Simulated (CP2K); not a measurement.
**HgS under changes of volume**

One of the cells (21.736 Å³/atom); the others are scaled copies at fixed shape and fractional positions:

```xyz
2
Lattice="3.9467 0.0000 0.0000 1.9734 3.4180 0.0000 1.9734 1.1393 3.2225" Properties=species:S:1:pos:R:3 pbc="T T T"
Hg    0.0000    0.0000    0.0000
S     3.9467    2.2787    1.6112
```

Measurements of this composition are mostly on another form, of space group No. 152.

- Program: CP2K 2026.2
- Functional: PBE
- Potentials or basis: POTENTIAL_UZH Hg GTH-PBE-q12, S GTH-PBE-q6; TZVP-MOLOPT-PBE-GTH basis
- Density cutoff: 6123 eV
- k mesh: 8 × 8 × 8
- Occupations: fermi-dirac, width 0.05 eV
- Spin: no spin polarisation

```tsv
volume (Å³/atom)	energy over the lowest point (meV/atom)	pressure (GPa)
20.431	18.30	4.8
20.866	?	?
21.301	1.81	1.4
21.736	0.00	0.0
22.170	1.83	-1.3
22.605	6.87	-2.4
23.040	14.73	-3.4
```

Q: What does the run at 20.866 Å³/atom give?

A: Energy over the lowest point 7.73 meV/atom; pressure 3.0 GPa.

Worked out: A Birch-Murnaghan fit of order 3 (a polynomial in V^(-2/3)) to the other rows has its minimum at 21.72 Å³/atom with B0 = V·E''(V) = 67 GPa and B' = 5.2. It gives 7.72 meV/atom at 20.866 Å³/atom, against the run's 7.73, and -dE/dV = 3.0 GPa, against 3.0.

Energies are extrapolated to zero smearing.

Caveats: the basis of atomic orbitals isn't converged, which shifts pressures, moduli and gaps.

Time and hardware: 7 timed runs behind this (PBE single point; inputs of 2 atoms) took 32 to 43 s of wall time each (median 37 s), on one thread of Arm Neoverse V1. Launch command: `OMP_NUM_THREADS=1 cp2k.psmp -i hgs_eos.inp -o hgs_eos.out`. The hosts were shared, so the times are rough.
